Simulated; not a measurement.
All numbers below come from an electronic-structure code, DFT PBE, scalar-relativistic, plane waves, PAW.

Cutoff 420 eV; k points 12×12×12 on the computed 4-atom cell (Γ-centred); Gaussian smearing, width 0.10 eV; no spin polarisation.

```
CELL_PARAMETERS angstrom
1.70367 0.98362 5.47918
-1.70367 0.98362 5.47918
0.00000 -1.96723 5.47918
ATOMIC_POSITIONS crystal
Sc 0.23899 0.23899 0.23899
Sc 0.78071 0.78071 0.78071
C 0.49210 0.49210 0.49210
O 0.98820 0.98820 0.98820
```

(1) Is this geometry at equilibrium? Which atom feels the largest force?

(2) Give all forces and the stress.

Results:

(1) It isn't. Atom 2 (Sc) feels (0.00, 0.00, -6.43) eV/Å, 6.434 eV/Å in size.

(2)
```csv
atom,Fx,Fy,Fz
Sc1,0.000,0.000,5.508
Sc2,0.000,0.000,-6.434
C3,0.000,0.000,2.206
O4,0.000,0.000,-1.279
```
Stress (GPa, compression positive):
```
-0.56  0.00  0.00
 0.00 -0.56  0.00
 0.00  0.00  4.00
```

Run time: the PBE single point behind this (4 atoms in its input) took 50 s on one thread (processor not recorded). Command: `dft run input.yaml --threads 1 --pin off --max-ram 1331MiB --backend cpu --events-out ev --progress --plain --runs-dir out`. The program was a development build.
